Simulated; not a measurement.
# SnS at fixed geometry

Aim: for SnS, a known structure type filled with other elements, at an estimated volume, find gap or metal, charges, bonding, and the stress on the cell. The atoms and the cell stay fixed.

Program: an electronic-structure code. Level of theory: DFT, r2SCAN, no spin polarisation, plane waves, PAW. These are calculated values, not measurements.

**The experiment to reproduce.**

“Linear dichroism of the optical properties of SnS and SnSe van der Waals crystals”, 2024, arxiv:2409.17412 reports, for a bulk crystal of SnS at 20 K: band gap 1.16 eV (indirect).

The results are compared with them further down.

## 1. The system as given

The structure is orthorhombic, space group Pnma (No. 62). Conventional cell: a = 11.258 Å, b = 3.915 Å, c = 4.620 Å, α = 90.00°, β = 90.00°, γ = 90.00°. Around Sn (site symmetry m) lie 3 S at 2.62 Å. S (site symmetry m) is surrounded by 3 Sn at 2.62 Å.

As a file:

```cif
data_structure
_symmetry_space_group_name_H-M 'P 1'
_symmetry_Int_Tables_number 1
_cell_length_a 11.2582
_cell_length_b 3.9151
_cell_length_c 4.6205
_cell_angle_alpha 90.000
_cell_angle_beta 90.000
_cell_angle_gamma 90.000
_cell_volume 203.66
loop_
_atom_site_label
_atom_site_type_symbol
_atom_site_fract_x
_atom_site_fract_y
_atom_site_fract_z
_atom_site_occupancy
Sn1 Sn 0.62200 0.25000 0.37300 1
Sn2 Sn 0.87800 0.75000 0.87300 1
Sn3 Sn 0.12200 0.25000 0.12700 1
Sn4 Sn 0.37800 0.75000 0.62700 1
S1 S 0.84910 0.25000 0.50110 1
S2 S 0.65090 0.75000 0.00110 1
S3 S 0.34910 0.25000 0.99890 1
S4 S 0.15090 0.75000 0.49890 1
```

It is a restart: the density comes from an earlier run on this cell.

## 2. Self-consistent run

File input.yaml:

```yaml
crystal:
  lattice:
    - [11.258176, 0.0, 0.0]
    - [0.0, 3.915093, 0.0]
    - [0.0, 0.0, 4.620476]
  atoms:
    - { symbol: Sn, position: [0.622, 0.25, 0.373] }
    - { symbol: Sn, position: [0.878, 0.75, 0.873] }
    - { symbol: Sn, position: [0.122, 0.25, 0.127] }
    - { symbol: Sn, position: [0.378, 0.75, 0.627] }
    - { symbol: S, position: [0.8491, 0.25, 0.5011] }
    - { symbol: S, position: [0.6509, 0.75, 0.0011] }
    - { symbol: S, position: [0.3491, 0.25, 0.9989] }
    - { symbol: S, position: [0.1509, 0.75, 0.4989] }
  symmetry: { tolerance: 0.0003 }
kpoints:
  mp_grid: { grid: [3, 7, 6], shift: [0, 0, 0] }
  band_path:
    path:
      - [0.0, 0.0, 0.0]
      - [0.5, 0.0, 0.0]
      - [0.5, 0.5, 0.0]
      - [0.0, 0.5, 0.0]
      - [0.0, 0.0, 0.0]
      - [0.0, 0.0, 0.5]
      - [0.5, 0.0, 0.5]
      - [0.5, 0.5, 0.5]
      - [0.0, 0.5, 0.5]
      - [0.0, 0.0, 0.5]
      - [0.5, 0.0, 0.0]
    npoints: 6
magnetization:
  spin_polarized: false
scf:
  occupations: { method: fermi_dirac, width: 0.0134 }
  lower_state_search: "off"
  max_iter: 200
hamiltonian:
  pseudopotentials: { kind: paw }
  xc: r2scan
basis:
  ecutwfc: 500
  fft_grid_basis: typed
output:
  forces: true
  stress: true
  eigenvalues: true
  bader: true
  populations: true
  elf: true
  write_potential: true
  volumetric_format: npy
  dos:
    e_range: [-12, 8]
    de: 0.05
    projected: { site_lists: { S: [S], Sn: [Sn] } }
checkpoint:
  read: saved_state
```

The program printed:

```text
Warning: RAYON_NUM_THREADS=1 ignored (pool sized by the plan → 1); use --threads N
Engine: dft, aarch64-unknown-linux-gnu
Pseudopotentials: kind: paw
Pseudopotential: Sn, paw, valence charge 14, recommended cutoff 500 eV (meta_gga), Sn.paw
Pseudopotential: S, paw, valence charge 6, recommended cutoff 500 eV (meta_gga), S.paw
Functional definition: r2SCAN
  parameter k0 = 0.174
  parameter k1 = 0.065
  parameter a1 = 4.9479
  exchange = r2scan_x(k0 = k0, k1 = k1, a1 = a1)
  correlation = r2scan_c
Crystal: 8 atoms, lattice volume = 203.656 Å³
Basis set: ecut = 500 eV, 5151 PW (Γ), exchange–correlation on 360×120×144 points (64 copies of the dense FFT grid, shifted against one another)
Bands: 48, of which v1, the nominal top of the filled ones, is band 40 counted from 1 (39 counted from 0)
Symmetry: 8 space group operations
Space group: Pnma (ITA 62), of the structure as read, at distance tolerance 1.8e-3 Å
k-points: 32 of 126
Non-local potential: Sn, projectors of the file, l = 0: 2, l = 1: 2, l = 2: 2, l = 3: 2
Non-local potential: S, projectors of the file, l = 0: 2, l = 1: 2, l = 2: 2
PAW form: soft (Blöchl's): semilocal exchange-correlation on the pseudo side does not see the compensation charge
PAW frozen core: Sn, regenerated for the run's functional (the file was generated under x = pbe(κ = 0.804, μ = 0.2195149727645171), c = pbe(β = 0.06672455060314922))
PAW frozen core: S, regenerated for the run's functional (the file was generated under x = pbe(κ = 0.804, μ = 0.2195149727645171), c = pbe(β = 0.06672455060314922))
PAW one-centre angular grid: Sn, 590 points (default); XC on 249 of its mesh's 2787 points in the sphere
PAW one-centre angular grid: S, 302 points (default); XC on 160 Gauss nodes
Initial density: read from a saved state, or passed on in memory by an earlier SCF of this step, an earlier step, the calling program or the single point that the run made first
Initial wavefunctions: pseudopotential atomic-orbital guess
Functional: x = r2scan, c = r2scan; τ floored in thin density (d = 2e-4 eV/Å³)
iter 1 solved again at ethr=7.56e-7 eV; its pass at ethr=3.10e-3 eV (dr2=6.05e-4 eV) is discarded
SCF iter   1: F=-27781.711797 eV  HF=-27781.710631 eV  |F-HF|=1.17e-3  |Δ(HF+E_count)|=         —  Δρ=4.89e-4  dr2=2.54e-4  dr2_τ=2.76e-4  ethr=7.56e-7  ⟨swp⟩=3.1  Hψ=10465  notcnv=0
preconditioner: auto → Resta (q_TF=auto, 2.335 Å⁻¹)  ε∞=2.9  [insulator: Δε(μ)=1.216 eV  Ē_g=16.982 eV  σ=0.013 eV  W_gap=1.00  n_scr=48 (ndim 8)  ℏωp=23.3 eV  f_vac=0.000  D(μ)=0.00/eV (n_scr^D=0)  ε∞_Penn≈2.9]
SCF iter   2: F=-27781.711922 eV  HF=-27781.711797 eV  |F-HF|=1.25e-4  |Δ(HF+E_count)|=   1.17e-3  Δρ=2.53e-4  dr2=5.37e-5  dr2_τ=3.02e-5  ethr=3.17e-7  ⟨swp⟩=2.0  Hψ=2559  notcnv=0
SCF iter   3: F=-27781.711992 eV  HF=-27781.711987 eV  |F-HF|=4.64e-6  |Δ(HF+E_count)|=   1.90e-4  Δρ=4.98e-5  dr2=3.66e-6  dr2_τ=4.35e-7  ethr=6.72e-8  ⟨swp⟩=2.0  Hψ=2176  notcnv=0
SCF iter   4: F=-27781.711993 eV  HF=-27781.711992 eV  |F-HF|=1.15e-7  |Δ(HF+E_count)|=   5.26e-6  Δρ=8.43e-6  dr2=1.10e-7  dr2_τ=1.83e-8  ethr=4.58e-9  ⟨swp⟩=2.0  Hψ=2176  notcnv=0
SCF iter   5: F=-27781.711993 eV  HF=-27781.711993 eV  |F-HF|=9.55e-9  |Δ(HF+E_count)|=   1.45e-7  Δρ=2.49e-6  dr2=8.85e-9  dr2_τ=1.61e-9  ethr=1.25e-10  ⟨swp⟩=9.6  Hψ=10371  notcnv=0
SCF 1 converged in 5 iterations: F = -27781.711993 eV  dr2 = 8.85e-9
NSCF: frozen V_eff on 61 k-points
SCF converged after 5 iterations
Free energy (F): -27781.711993 eV
Harris-Foulkes:  -27781.711993 eV  (|F-HF|=9.55e-9)
Internal energy: -27781.711993 eV  (E = F + TS)
E sigma→0 (E₀):  -27781.711993 eV
Fermi energy:    8.068476 eV
--- Per-component energies (eV) ---
  E_band       = -504.088329
  E_kinetic    = 1166.511647
  E_local      = -4548.208370  (includes V_loc(G=0)·N_el)
  E_nonlocal   = -18.992522
  E_hartree    = 2554.114134
  E_xc         = -1867.971910
  E_vxc        = -796.770884  (∫ρ·V_xc dr)
  E_paw        = -19064.485069  (= ΣΔE_a)
  E_vpaw       = -1458.638178  (= ΣTr[D̂ρ^β])
  E_aug_tail   = 0.000002  (compensation charges beyond the density's cutoff)
  E_vtau       = 43.778111  (kinetic-family band-sum trace: ∫τ·v_τ [+ j·A + Jᵃ·Aᵃ] dr)
  E_ewald      = -6005.182118
  E_core_change = 2.502212  (= ΣΔE_core)
  E_smearing   = -0.000000  (= −TS)
  E_closure    = -0.000000  (closes the sum)
  Σ components = -27781.711993   (vs F -27781.711993, Δ=0.00e0)
--- Forces (eV/Å), atoms counted from 1 ---
  atom   1  Sn    -0.09555761     0.00000000     0.03624109
  atom   2  Sn     0.09555761     0.00000000     0.03624109
  atom   3  Sn    -0.09555761     0.00000000    -0.03624109
  atom   4  Sn     0.09555761     0.00000000    -0.03624109
  atom   5  S     -0.00590124     0.00000000    -0.08984238
  atom   6  S      0.00590124     0.00000000    -0.08984238
  atom   7  S     -0.00590124     0.00000000     0.08984238
  atom   8  S      0.00590124     0.00000000     0.08984238
  max |Σ_I F_I| component: 1.39e-17 eV/Å
--- Stress (GPa, compression-positive) ---
        0.722444       0.000000       0.000000
        0.000000       0.859853       0.000000
        0.000000       0.000000       0.265412
  P = ⅓ Tr σ = 0.6159 GPa (6.159 kbar)
--- Band table (eV; the first three rows and the last of 32) ---
  k-point 0: bands = ["-14.5256", "-14.5102", "-14.4991", "-14.4892", "-14.4839", "-14.4794", "-14.4776", "-14.4730", "-14.4527", "-14.4503", "-14.4480", "-14.4375", "-14.4329", "-14.4325", "-14.4077", "-14.4026", "-14.3986", "-14.3950", "-14.3899", "-14.3878", "-6.9219", "-6.6505", "-5.6780", "-5.2813", "-0.0436", "0.8487", "1.9470", "2.5591", "2.7710", "3.5893", "3.8551", "4.0478", "4.0823", "4.3695", "5.1113", "5.1990", "5.5070", "6.3657", "6.5355", "7.2103", "8.9815", "10.2835", "10.5621", "10.6475", "10.8251", "11.3882", "11.4582", "12.5630"]
  k-point 1: bands = ["-14.5233", "-14.5089", "-14.5003", "-14.4905", "-14.4846", "-14.4793", "-14.4792", "-14.4737", "-14.4502", "-14.4476", "-14.4472", "-14.4381", "-14.4338", "-14.4316", "-14.4071", "-14.4021", "-14.3978", "-14.3959", "-14.3913", "-14.3885", "-6.8144", "-6.5501", "-5.7064", "-5.3493", "-0.3456", "0.7221", "1.3654", "2.0607", "2.6432", "3.9082", "4.1746", "4.4794", "4.5244", "4.6176", "5.1359", "5.4901", "5.6336", "6.0370", "6.9283", "7.1579", "9.1562", "9.8209", "10.5294", "10.5755", "10.6419", "11.0260", "11.7242", "12.2524"]
  k-point 2: bands = ["-14.5174", "-14.5052", "-14.5040", "-14.4944", "-14.4855", "-14.4825", "-14.4788", "-14.4755", "-14.4451", "-14.4443", "-14.4414", "-14.4398", "-14.4353", "-14.4319", "-14.4052", "-14.4004", "-14.3983", "-14.3957", "-14.3947", "-14.3904", "-6.5224", "-6.2759", "-5.8434", "-5.5659", "-0.6669", "0.2605", "0.5576", "1.3448", "2.9707", "4.2846", "4.5102", "4.7671", "5.1233", "5.1939", "5.2250", "5.3793", "5.7482", "6.6604", "7.1414", "7.3618", "9.1975", "9.7030", "9.7858", "10.1825", "10.4750", "10.6242", "11.2205", "11.8121"]
  k-point 31: bands = ["-14.5158", "-14.5158", "-14.5116", "-14.5116", "-14.4739", "-14.4739", "-14.4697", "-14.4697", "-14.4488", "-14.4488", "-14.4448", "-14.4448", "-14.4240", "-14.4240", "-14.4177", "-14.4177", "-14.3869", "-14.3869", "-14.3822", "-14.3822", "-5.5269", "-5.5269", "-5.4622", "-5.4622", "0.2396", "0.2396", "0.5074", "0.5074", "2.7179", "2.7179", "3.1658", "3.1658", "3.6055", "3.6055", "4.0295", "4.0295", "5.6766", "5.6766", "6.0864", "6.0864", "10.2619", "10.2619", "10.7411", "10.7411", "11.9416", "11.9416", "12.0435", "12.0435"]
--- Löwdin populations: 8 sites ---
  site symbol       q [e]
     0     Sn     13.5279
     1     Sn     13.5279
     2     Sn     13.5279
     3     Sn     13.5279
     4      S      6.3971
     5      S      6.3971
     6      S      6.3971
     7      S      6.3971
  spilling = 0.003749 (of n_electrons = 80.000000)
--- Bader charges: 8 sites ---
  site symbol  charge [e]  shift [e]
     0     Sn      1.0086     0.0010
     1     Sn      1.0086     0.0010
     2     Sn      1.0086     0.0010
     3     Sn      1.0086     0.0010
     4      S     -1.0086     0.0010
     5      S     -1.0086     0.0010
     6      S     -1.0086     0.0010
     7      S     -1.0086     0.0010
  estimated error of the sums over rays = 3.2e-4 e
```

Run time: 2.3 min. Hardware: 1 thread of an Arm CPU, shared host; peak memory 0.99 GiB.

## 3. How far from equilibrium

Sizes of the largest forces and where they point against the nearest neighbour:

```csv
atom,force (eV/Å),nearest,distance (Å),direction
Sn1,0.102,S5,2.62,(others are as near)
Sn2,0.102,S6,2.62,(others are as near)
Sn3,0.102,S7,2.62,(others are as near)
Sn4,0.102,S8,2.62,(others are as near)
S5,0.090,Sn1,2.62,(others are as near)
S6,0.090,Sn2,2.62,(others are as near)
S7,0.090,Sn3,2.62,(others are as near)
S8,0.090,Sn4,2.62,(others are as near)
```

Diagonalising the stress gives 0.27, 0.72, 0.86 GPa, so P = 0.62 GPa (positive in compression).

## 4. Band structure

bands.tsv at the labelled points (eV, zero at the valence-band top on the mesh):

```csv
point,band 38,band 39,band 40,band 41,band 42,band 43
Γ,-1.09,-0.92,-0.25,1.52,2.83,3.11
X,-2.12,-0.60,-0.60,2.68,2.68,2.91
S,-1.36,-1.36,-1.36,1.88,1.88,1.88
Y,-1.33,-1.13,-1.13,1.63,1.63,1.72
Γ,-1.09,-0.92,-0.25,1.52,2.83,3.11
Z,-1.13,0.00,0.00,1.94,1.94,2.40
U,-0.99,-0.02,-0.02,1.98,1.98,2.36
R,-1.52,-1.52,-1.52,2.97,2.97,2.97
T,-2.12,-1.40,-1.40,3.06,3.06,3.13
Z,-1.13,0.00,0.00,1.94,1.94,2.40
X,-2.12,-0.60,-0.60,2.68,2.68,2.91
```

The same bands between the corners:

```
distance (1/Å)  band 40  band 41
          0.00    -0.25     1.52
          0.09    -0.29     1.79
          0.19    -0.42     2.31
          0.28    -0.60     2.68
          0.55    -0.48     2.51
          0.81    -0.67     1.57
          1.08    -1.36     1.88
          1.17    -1.30     1.79
          1.27    -1.19     1.68
          1.36    -1.13     1.63
          1.63    -0.41     1.10
          1.90    -0.36     1.74
          2.16    -0.25     1.52
          2.39    -0.30     1.70
          2.62    -0.10     1.74
          2.84     0.00     1.94
          2.94     0.00     1.94
          3.03    -0.01     1.97
          3.12    -0.02     1.98
          3.39    -0.71     2.89
          3.66    -1.43     2.87
          3.92    -1.52     2.97
          4.02    -1.41     3.00
          4.11    -1.39     3.04
          4.20    -1.40     3.06
          4.47    -1.06     2.33
          4.74    -0.42     2.07
          5.01     0.00     1.94
          5.25    -0.11     1.74
          5.50    -0.54     2.23
          5.74    -0.60     2.68
```

## 5. States by energy

States per cell by energy window, from dos.tsv and pdos.tsv (tetrahedra; eV from the Fermi level):

```csv
from,to,total,S p,Sn s,Sn p
-9.0,-8.0,2.21,0.69,1.30,0.13
-8.0,-7.0,4.31,1.49,2.31,0.24
-7.0,-6.0,1.31,0.42,0.61,0.10
-6.0,-5.0,1.76,0.98,0.14,0.57
-5.0,-4.0,5.67,3.75,0.18,1.60
-4.0,-3.0,6.43,4.83,0.18,1.26
-3.0,-2.0,5.01,3.44,0.47,0.97
-2.0,-1.0,4.56,2.46,1.07,0.91
-1.0,0.0,0.75,0.39,0.25,0.09
0.0,1.0,0.15,0.02,0.01,0.09
1.0,2.0,4.05,0.68,0.31,2.49
```

On the mesh the valence top lies at -0.61 eV and the conduction bottom at 0.60 eV on this scale. The bands computed are complete only to about 2.8 eV above the Fermi level.

## 6. Charges

Gathered by element (positive charge: electrons given up): Löwdin charges also hold the electrons that the projection spills.

```csv
element,atoms,Bader charge (e),Bader volume (Å³),Löwdin charge (e)
Sn,4,+1.01,23.6,+0.47
S,4,-1.01,27.3,-0.40
```

The Löwdin projection spills 0.4 % of the electrons and depends on the orbitals chosen; where it disagrees with Bader's partition, neither is an observable.

## 7. Fields in real space

Maps in the plane spanned by a and c at height 0.250 along b (axes of the input's cell), one cell: a runs left to right (26 points from zero), c bottom to top (14 points), 90° apart. These are the smooth PAW fields, not the true ones near the nuclei.

Valence density. Ten steps from '0' (0.00 e/Å³) to '9' (15.70 e/Å³), finer at the low end (step k begins (100^(k/10) - 1)/99 of the way up):
```
11233223434310000000000000
01111112344210000000001000
00000001232100000000011110
00000000111100000000123210
00000000010000111111234421
00000000000001123322343431
00000000000001246532340431
00011000000001379842343431
01122100000001379842244421
01354211111001268731123210
12687311232100135421111100
13798422444210112210000000
13798423434310001100000000
12465323404310000000000000
```

ELF. Ten even steps from '0' (0.00) to '9' (0.91):
```
47544259716971000000000000
16654248888840000000022100
02432016888510000000356420
00000003564200243201688851
00000000221001665424888884
10000000000004754425971697
10000000000016531225960498
10111100000016410024983897
02222100121015400023899995
13323212676203420132689971
34201326899711332321267620
54000238999950222210012101
64100249838971011110000001
65312259604981000000000001
```

Atoms within 0.2 Å of the plane, in fractions of a and c: Sn at (0.62, 0.37), Sn at (0.12, 0.13), S at (0.85, 0.50), S at (0.35, 1.00).

Scans along the contacts give these minima of the density:

```csv
contact,length (Å),minimum at (fraction),density (e/Å³),ELF
Sn1–S5,2.624,0.47,0.387,0.41
```

```
fraction  Sn1–S5
     0.2    4.73
     0.3     1.3
     0.4    0.47
     0.5   0.397
     0.6   0.582
     0.7    0.98
     0.8    1.15
```

(Smooth valence density in e/Å³ at fractions of each contact.)

## 8. Results

| quantity | value |
| --- | --- |
| largest force | 0.102 eV/Å on Sn |
| pressure | 0.6 GPa |
| formation energy (elements from separate runs) | -0.49 eV/atom |
| gap (mesh and path) | 1.10 eV, indirect |
| least direct gap | 1.51 eV |
| Bader charges | Sn +1.01, S -1.01 e |

There is a gap of 1.10 eV, with the least direct gap at 1.51 eV; within 0.7 eV of the edges the states project mainly on S p (51 %), Sn s (33 %) and Sn p (14 %) below and Sn p (60 %) and S p (16 %) above. A semilocal functional usually gives too small a gap. The pressure of 0.6 GPa says the cell is too small. By Bader's partition Sn gives up most (+1.01 e) and S takes most (-1.01 e). The atoms are not at rest: the largest force, 0.10 eV/Å, acts on Sn.

A measured gap of SnS is 1.16 eV (indirect; 20 K; “Linear dichroism of the optical properties of SnS and SnSe van der Waals crystals”, 2024, arxiv:2409.17412); the calculated 1.10 eV misses it by -4.8 %. 2 values of this kind are on record (1.09 to 1.16 eV); this one was drawn at random. The calculation is for zero temperature, without spin-orbit coupling, at a pressure of 0.6 GPa, and reads a Kohn-Sham gap on the points sampled.
